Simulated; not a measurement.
# TaCuN2: the effect of functional

The system is TaCuN2.

```
Ta Cu N
1.0
     1.57838    0.91128    5.85116
    -1.57838    0.91128    5.85116
     0.00000   -1.82256    5.85116
Ta Cu N
1 1 2
Direct
  0.50000 0.50000 0.50000
  0.00000 0.00000 0.00000
  0.88100 0.88100 0.88100
  0.11900 0.11900 0.11900
```

The cell isn't the ideal one: volume scaled by 1.02.

Alike in all runs:

* Program: an electronic-structure code
* Task: single point
* Potentials or basis: built-in PAW
* k mesh: 10 × 10 × 10
* Occupations: fermi-dirac, width 0.05 eV
* Spin: no spin polarisation

| functional | cutoff | gap on the mesh (eV) | pressure (GPa) | largest force (eV/Å) |
| --- | --- | --- | --- | --- |
| LDA | 420 eV (not typed: the program's choice for these potentials) | ? | ? | ? |
| PBEsol | 420 eV (not typed: the program's choice for these potentials) | 0.94 | 12.4 | 5.99 |
| r2SCAN | 500 eV (not typed: the program's choice for these potentials) | 1.33 | 15.4 | 6.27 |

What does the run with functional LDA give?

gap on the mesh 0.92 eV; pressure 7.4 GPa; largest force 5.89 eV/Å.

Caveats: spin-orbit coupling is left out, which moves the levels of the heavy elements; the PAW data sets come from PBE, with cores solved anew for the run's functional, which leaves a small shift of forces and pressure; forces of over 1 eV/Å show positions far from the minimum, so gaps and moduli don't describe the material at rest.

A k mesh can miss the band edges.

Wall times with 4 atoms in the input: PBEsol single point, 5.9 s on 2 threads of Arm Neoverse N1; LDA single point, 7.5 s on 2 threads of Arm Neoverse N1; r2SCAN single point, 11 s on 2 threads of Intel Xeon at 2.7 GHz. Launch command: `dft run input.yaml --threads 2 --pin off --max-ram 5632MiB --backend cpu --events-out ev --progress --plain --runs-dir out`. This isn't a like-for-like benchmark. The hosts were shared with other jobs. The program was a development build.
